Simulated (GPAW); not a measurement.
Write an ASE script for GPAW 26.7.0 that does the following.

- Task: band structure
- Functional: optPBE-vdW
- Potentials or basis: GPAW PAW data sets (gpaw-data 1.2.1)
- Cutoff: 600 eV
- Basis: pw
- k mesh: 8 × 8 × 8
- Occupations: fermi-dirac, width 0.05 eV
- Spin: no spin polarisation
- Maxiter: 150
- Band path: GXWKGLUWLK,UX
- Band points: 80

The structure of Si lies in Si.cif:

```cif
data_Si
_cell_length_a 5.44370237
_cell_length_b 5.44370237
_cell_length_c 5.44370237
_cell_angle_alpha 90.00000000
_cell_angle_beta 90.00000000
_cell_angle_gamma 90.00000000
_space_group_name_H-M_alt 'Fd-3m'
_space_group_name_Hall 'F 4d 2 3 -1d'
_space_group_IT_number 227
loop_
_space_group_symop_operation_xyz
'x,y,z'
'-y+1/4,x+1/4,z+1/4'
'-x,-y+1/2,z+1/2'
'y+3/4,-x+1/4,z+3/4'
'x,-y,-z'
'-y+1/4,-x+3/4,-z+3/4'
'-x,y+1/2,-z+1/2'
'y+3/4,x+3/4,-z+1/4'
'z,x,y'
'z+1/4,-y+1/4,x+1/4'
'z+1/2,-x,-y+1/2'
'z+3/4,y+3/4,-x+1/4'
'-z,x,-y'
'-z+3/4,-y+1/4,-x+3/4'
'-z+1/2,-x,y+1/2'
'-z+1/4,y+3/4,x+3/4'
'y,z,x'
'x+1/4,z+1/4,-y+1/4'
'-y+1/2,z+1/2,-x'
'-x+1/4,z+3/4,y+3/4'
'-y,-z,x'
'-x+3/4,-z+3/4,-y+1/4'
'y+1/2,-z+1/2,-x'
'x+3/4,-z+1/4,y+3/4'
'-x+1/4,-y+1/4,-z+1/4'
'y,-x,-z'
'x+1/4,y+3/4,-z+3/4'
'-y+1/2,x,-z+1/2'
'-x+1/4,y+1/4,z+1/4'
'y,x+1/2,z+1/2'
'x+1/4,-y+3/4,z+3/4'
'-y+1/2,-x+1/2,z'
'-z+1/4,-x+1/4,-y+1/4'
'-z,y,-x'
'-z+3/4,x+1/4,y+3/4'
'-z+1/2,-y+1/2,x'
'z+1/4,-x+1/4,y+1/4'
'z+1/2,y,x+1/2'
'z+3/4,x+1/4,-y+3/4'
'z,-y+1/2,-x+1/2'
'-y+1/4,-z+1/4,-x+1/4'
'-x,-z,y'
'y+3/4,-z+3/4,x+1/4'
'x,-z+1/2,-y+1/2'
'y+1/4,z+1/4,-x+1/4'
'x+1/2,z+1/2,y'
'-y+3/4,z+3/4,x+1/4'
'-x+1/2,z,-y+1/2'
'x,y+1/2,z+1/2'
'-y+1/4,x+3/4,z+3/4'
'-x,-y,z'
'y+3/4,-x+3/4,z+1/4'
'x,-y+1/2,-z+1/2'
'-y+1/4,-x+1/4,-z+1/4'
'-x,y,-z'
'y+3/4,x+1/4,-z+3/4'
'z,x+1/2,y+1/2'
'z+1/4,-y+3/4,x+3/4'
'z+1/2,-x+1/2,-y'
'z+3/4,y+1/4,-x+3/4'
'-z,x+1/2,-y+1/2'
'-z+3/4,-y+3/4,-x+1/4'
'-z+1/2,-x+1/2,y'
'-z+1/4,y+1/4,x+1/4'
'y,z+1/2,x+1/2'
'x+1/4,z+3/4,-y+3/4'
'-y+1/2,z,-x+1/2'
'-x+1/4,z+1/4,y+1/4'
'-y,-z+1/2,x+1/2'
'-x+3/4,-z+1/4,-y+3/4'
'y+1/2,-z,-x+1/2'
'x+3/4,-z+3/4,y+1/4'
'-x+1/4,-y+3/4,-z+3/4'
'y,-x+1/2,-z+1/2'
'x+1/4,y+1/4,-z+1/4'
'-y+1/2,x+1/2,-z'
'-x+1/4,y+3/4,z+3/4'
'y,x,z'
'x+1/4,-y+1/4,z+1/4'
'-y+1/2,-x,z+1/2'
'-z+1/4,-x+3/4,-y+3/4'
'-z,y+1/2,-x+1/2'
'-z+3/4,x+3/4,y+1/4'
'-z+1/2,-y,x+1/2'
'z+1/4,-x+3/4,y+3/4'
'z+1/2,y+1/2,x'
'z+3/4,x+3/4,-y+1/4'
'z,-y,-x'
'-y+1/4,-z+3/4,-x+3/4'
'-x,-z+1/2,y+1/2'
'y+3/4,-z+1/4,x+3/4'
'x,-z,-y'
'y+1/4,z+3/4,-x+3/4'
'x+1/2,z,y+1/2'
'-y+3/4,z+1/4,x+3/4'
'-x+1/2,z+1/2,-y'
'x+1/2,y,z+1/2'
'-y+3/4,x+1/4,z+3/4'
'-x+1/2,-y+1/2,z'
'y+1/4,-x+1/4,z+1/4'
'x+1/2,-y,-z+1/2'
'-y+3/4,-x+3/4,-z+1/4'
'-x+1/2,y+1/2,-z'
'y+1/4,x+3/4,-z+3/4'
'z+1/2,x,y+1/2'
'z+3/4,-y+1/4,x+3/4'
'z,-x,-y'
'z+1/4,y+3/4,-x+3/4'
'-z+1/2,x,-y+1/2'
'-z+1/4,-y+1/4,-x+1/4'
'-z,-x,y'
'-z+3/4,y+3/4,x+1/4'
'y+1/2,z,x+1/2'
'x+3/4,z+1/4,-y+3/4'
'-y,z+1/2,-x+1/2'
'-x+3/4,z+3/4,y+1/4'
'-y+1/2,-z,x+1/2'
'-x+1/4,-z+3/4,-y+3/4'
'y,-z+1/2,-x+1/2'
'x+1/4,-z+1/4,y+1/4'
'-x+3/4,-y+1/4,-z+3/4'
'y+1/2,-x,-z+1/2'
'x+3/4,y+3/4,-z+1/4'
'-y,x,-z'
'-x+3/4,y+1/4,z+3/4'
'y+1/2,x+1/2,z'
'x+3/4,-y+3/4,z+1/4'
'-y,-x+1/2,z+1/2'
'-z+3/4,-x+1/4,-y+3/4'
'-z+1/2,y,-x+1/2'
'-z+1/4,x+1/4,y+1/4'
'-z,-y+1/2,x+1/2'
'z+3/4,-x+1/4,y+3/4'
'z,y,x'
'z+1/4,x+1/4,-y+1/4'
'z+1/2,-y+1/2,-x'
'-y+3/4,-z+1/4,-x+3/4'
'-x+1/2,-z,y+1/2'
'y+1/4,-z+3/4,x+3/4'
'x+1/2,-z+1/2,-y'
'y+3/4,z+1/4,-x+3/4'
'x,z+1/2,y+1/2'
'-y+1/4,z+3/4,x+3/4'
'-x,z,-y'
'x+1/2,y+1/2,z'
'-y+3/4,x+3/4,z+1/4'
'-x+1/2,-y,z+1/2'
'y+1/4,-x+3/4,z+3/4'
'x+1/2,-y+1/2,-z'
'-y+3/4,-x+1/4,-z+3/4'
'-x+1/2,y,-z+1/2'
'y+1/4,x+1/4,-z+1/4'
'z+1/2,x+1/2,y'
'z+3/4,-y+3/4,x+1/4'
'z,-x+1/2,-y+1/2'
'z+1/4,y+1/4,-x+1/4'
'-z+1/2,x+1/2,-y'
'-z+1/4,-y+3/4,-x+3/4'
'-z,-x+1/2,y+1/2'
'-z+3/4,y+1/4,x+3/4'
'y+1/2,z+1/2,x'
'x+3/4,z+3/4,-y+1/4'
'-y,z,-x'
'-x+3/4,z+1/4,y+3/4'
'-y+1/2,-z+1/2,x'
'-x+1/4,-z+1/4,-y+1/4'
'y,-z,-x'
'x+1/4,-z+3/4,y+3/4'
'-x+3/4,-y+3/4,-z+1/4'
'y+1/2,-x+1/2,-z'
'x+3/4,y+1/4,-z+3/4'
'-y,x+1/2,-z+1/2'
'-x+3/4,y+3/4,z+1/4'
'y+1/2,x,z+1/2'
'x+3/4,-y+1/4,z+3/4'
'-y,-x,z'
'-z+3/4,-x+3/4,-y+1/4'
'-z+1/2,y+1/2,-x'
'-z+1/4,x+3/4,y+3/4'
'-z,-y,x'
'z+3/4,-x+3/4,y+1/4'
'z,y+1/2,x+1/2'
'z+1/4,x+3/4,-y+3/4'
'z+1/2,-y,-x+1/2'
'-y+3/4,-z+3/4,-x+1/4'
'-x+1/2,-z+1/2,y'
'y+1/4,-z+1/4,x+1/4'
'x+1/2,-z,-y+1/2'
'y+3/4,z+3/4,-x+1/4'
'x,z,y'
'-y+1/4,z+1/4,x+1/4'
'-x,z+1/2,-y+1/2'
loop_
_atom_site_label
_atom_site_type_symbol
_atom_site_symmetry_multiplicity
_atom_site_Wyckoff_symbol
_atom_site_fract_x
_atom_site_fract_y
_atom_site_fract_z
_atom_site_occupancy
Si1 Si 8 a 0.5000000000 0.0000000000 0.5000000000 1
```

One way to write it, as run:

run.py

```python
import spglib
from ase import Atoms
from ase.dft.bandgap import bandgap
from ase.io import read, write
from gpaw import GPAW, PW

atoms = read('Si.cif')
cell, positions, numbers = spglib.find_primitive(
    (atoms.cell[:], atoms.get_scaled_positions(), atoms.numbers), symprec=1e-4)
atoms = Atoms(numbers, cell=cell, scaled_positions=positions, pbc=True)

calc = GPAW(mode=PW(600),
            xc={'name': 'optPBE-vdW', 'backend': 'libvdwxc'},
            kpts={'size': (8, 8, 8), 'gamma': True},
            occupations={'name': 'fermi-dirac', 'width': 0.05},
            nbands=11,
            convergence={'density': 1e-05, 'energy': 1e-05},
            maxiter=150,
            txt='gpaw.txt')
atoms.calc = calc
energy = atoms.get_potential_energy()
forces = atoms.get_forces()
calc.write('gs.gpw')
write('result.traj', atoms)
print(f'Energy: {energy:.6f} eV')
print('Forces (eV/A):')
print(forces.round(4))
print('Fermi level:', round(calc.get_fermi_level(), 4), 'eV')
print(f'Gap: {bandgap(calc)[0]:.4f} eV, direct: {bandgap(calc, direct=True)[0]:.4f} eV')

path = atoms.cell.bandpath('GXWKGLUWLK,UX', npoints=80, eps=1e-4)
bs_calc = calc.fixed_density(kpts=path, symmetry='off', nbands=21,
                             convergence={'bands': 'CBM+6.0', 'eigenstates': 1e-6}, txt='bands.txt')
bs = bs_calc.band_structure()
bs.write('bs.json')
print(f'Gap on the path: {bandgap(bs_calc)[0]:.4f} eV')
```

Potentials or basis: GPAW PAW data sets (gpaw-data 1.2.1), pw.

Command:

```console
$ OMP_NUM_THREADS=1 python run.py
```

Results of the run:

| Quantity | Value |
| --- | --- |
| Band gap on the k mesh | 0.74 eV, indirect (least direct gap 2.63 eV) |
| Band gap along the path | 0.70 eV, indirect (least direct gap 2.63 eV) |

Caveat: the PAW data sets were made with another functional, which shifts forces and pressure a little.

Run time: 15 s on 1 thread of Intel(R) Xeon(R) 6975P-C (Granite Rapids) (shared host), peak memory 0.24 GiB.
